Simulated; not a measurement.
# YN: a tetragonal deformation path

One table from this session's results is given with a row withheld; the runs are named, their logs left out.

Computed with an electronic-structure code (DFT PBE, scalar-relativistic, plane waves, PAW, unless a step's input says otherwise).

### The system as given

Symmetry: Fm-3m, No. 225, cubic system. Conventional cell: a = 4.877 Å, b = 4.877 Å, c = 4.877 Å, α = 90.00°, β = 90.00°, γ = 90.00°. Y (site symmetry m-3m) is surrounded by 6 N at 2.44 Å. N (site symmetry m-3m) is surrounded by 6 Y at 2.44 Å.

As a file:

```cif
data_structure
_symmetry_space_group_name_H-M 'Fm-3m'
_symmetry_Int_Tables_number 225
_cell_length_a 4.8770
_cell_length_b 4.8770
_cell_length_c 4.8770
_cell_angle_alpha 90.000
_cell_angle_beta 90.000
_cell_angle_gamma 90.000
_cell_volume 116.00
loop_
_atom_site_label
_atom_site_type_symbol
_atom_site_symmetry_multiplicity
_atom_site_Wyckoff_symbol
_atom_site_fract_x
_atom_site_fract_y
_atom_site_fract_z
_atom_site_occupancy
Y1 Y 4 a 0.00000 0.00000 0.00000 1
N1 N 4 b 0.50000 0.00000 0.00000 1
```

No relaxation comes first: the listed cell is the starting point.

### Zero of energy

Reference values: F = -4236.0764 eV; pressure 2.92 GPa; largest force 0.000 eV/Å; gap on the mesh 0.18 eV. It was computed beforehand with the settings of the runs below.

Set-up of the first run:

At fixed volume and fractional coordinates, lengths along (0.000, 0.000, 1.000) are scaled against those across it; ρ is that ratio over its starting value.

input.yaml

```yaml
crystal:
  lattice:
    - [0.0, 2.7372614976, 1.9352438788]
    - [2.7372614976, 0.0, 1.9352438788]
    - [2.7372614976, 2.7372614976, 0.0]
  atoms:
    - { symbol: "Y", position: [0.0, 0.0, 0.0] }
    - { symbol: "N", position: [0.5, 0.5, 0.5] }
basis:
  ecutwfc: 420
kpoints:
  mp_grid: { grid: [14, 14, 14] }
hamiltonian:
  xc: pbe
scf:
  occupations: { method: gaussian, width: 0.03 }
output:
  forces: true
  stress: true
  eigenvalues: true
```

Started as:

```sh
dft run input.yaml --threads 1 --pin off --max-ram 2560MiB --backend cpu --events-out ev --progress --plain --runs-dir out
```

Steps of the session up to this table: ρ = 0.707; Point ρ = 1.414; At ρ = 0.850; ρ = 1.200; ρ = 0.780; At ρ = 1.300; ρ = 0.920; At ρ = 1.100; At ρ = 0.650; At ρ = 1.500; Point ρ = 0.960; At ρ = 1.050.

One of the session's tables, all rows but one given; the rest of the session is left out.

```
    ρ  ΔE (meV/atom)  pressure (GPa)  gap on the mesh (eV)
0.650         2336.3            63.6                  0.00
0.707         1462.3            45.7                  0.00
0.780          671.2            27.1                  0.00
0.850          253.5            13.3                  0.00
0.920           59.4             5.6                  0.00
0.960           13.5             3.5                  0.00
1.000            0.0             2.9                  0.18
1.050              ?               ?                     ?
1.100           64.2             6.1                  0.01
1.200          225.6            14.1                  0.00
1.300          462.3            25.4                  0.00
1.414          814.2            40.9                  0.00
1.500         1128.5            53.2                  0.00
```

Estimate the missing values for ρ = 1.050.

Worked estimate for «ΔE (meV/atom)». A straight line through the neighbours (1.000, 0.0) and (1.100, 64.2) gives 0.0 + (64.2 − 0.0) × (1.050 − 1.000) / (1.100 − 1.000) = 32.1; a parabola fitted to 4 rows on both sides gives 19.6.

The run gave: ΔE (meV/atom): 17.5; pressure (GPa): 3.8; gap on the mesh (eV): 0.08. In «ΔE (meV/atom)» the line misses by +14.6 and the parabola by +2.1.

Run times: 13 of the runs behind this (PBE single point; inputs of 2 atoms) needed 3.7 to 6.3 s of wall time each (median 5.3 s), on one thread of Arm Neoverse V1. The hosts were shared, so the times are rough. The program was a development build.
